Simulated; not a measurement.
P on a S site in ZrS₃

All numbers below come from DFT PBE+D3(BJ), scalar-relativistic, plane waves, PAW. Settings: 420 eV cutoff, 2×2×2 k-mesh, shifted by half a step, Gaussian smearing of 0.01 eV, collinear spin in charge 0 alone.

Host crystal, relaxed:

```xyz
8
Lattice="5.0855 0.0000 0.0219 0.0000 3.6095 0.0000 -1.1284 0.0000 8.8280" Properties=species:S:1:pos:R:3 pbc="T T T"
Zr    0.7006    2.7071    5.8006
Zr    3.2565    0.9024    3.0493
S     4.2847    2.7071    1.4691
S    -0.3276    0.9024    7.3808
S     0.7077    0.9024    3.9264
S     3.2495    2.7071    4.9235
S     1.7564    0.9024    7.3443
S     2.2008    2.7071    1.5056
```

Supercell of 48 atoms, rows in host cell vectors: 1 0 1; -2 0 0; 0 -3 0. Atoms relax at the host's cell, keeping the symmetry that the supercell leaves at the site. The cell is small, so energies carry finite-size errors of tenths of an eV. The host's Kohn–Sham gap is 1.03 eV. Atoms are taken from and returned to the elements' standard states. Charged cells are corrected for image charges with the computed static dielectric tensor (mean 11.2) and aligned with the host's potential at far atoms (alignment terms reach 0.06 eV). No band-filling term is added, and the Fermi level counts from the host's valence band top.

Defect: P on a S site at (0.879, 0.750, 0.164) of the host cell.

Problem. What is the formation energy of the neutral defect?

Solution. 1.68 eV.

Problem. Does the neutral defect carry a moment, and how do its surroundings relax?

Solution. It changes the cell's moment by 1.00 μB. The nearest neighbours before are 1 S at 2.08 Å; after relaxation the atoms near the site are 1 S at 2.10 Å, 2 Zr at 2.65 Å, 1 S at 2.95 Å; the largest move is 0.05 Å.

Problem. Charges +1, 0, -1 were computed. Which is stable where in the gap?

Solution. Among the charges computed the stable one is 0 at the valence band top, changing to -1 at 0.67 eV. In charge +1 the extra carrier would gain by moving to a band edge of the host, so it isn't bound in the gap. Other sites of the defect weren't tried. Levels between neighbouring charges: (+1/0) -0.14 eV, (0/-1) 0.67 eV.

Wall-clock times with 48 atoms in the input, where recorded: PBE+D3(BJ) single point, 26 s on 4 threads of Arm Neoverse N1; PBE+D3(BJ) relaxation (3 runs), 47 s to 2.1 min each on 4 threads of Intel Xeon 6975P-C (Granite Rapids). Launch command: `dft run input.yaml --threads 4 --pin off --max-ram 10240MiB --backend cpu --events-out ev --progress --plain --runs-dir out`. Each time covers all that its run computed. The machines were shared, so the times are rough. The program was a development build.
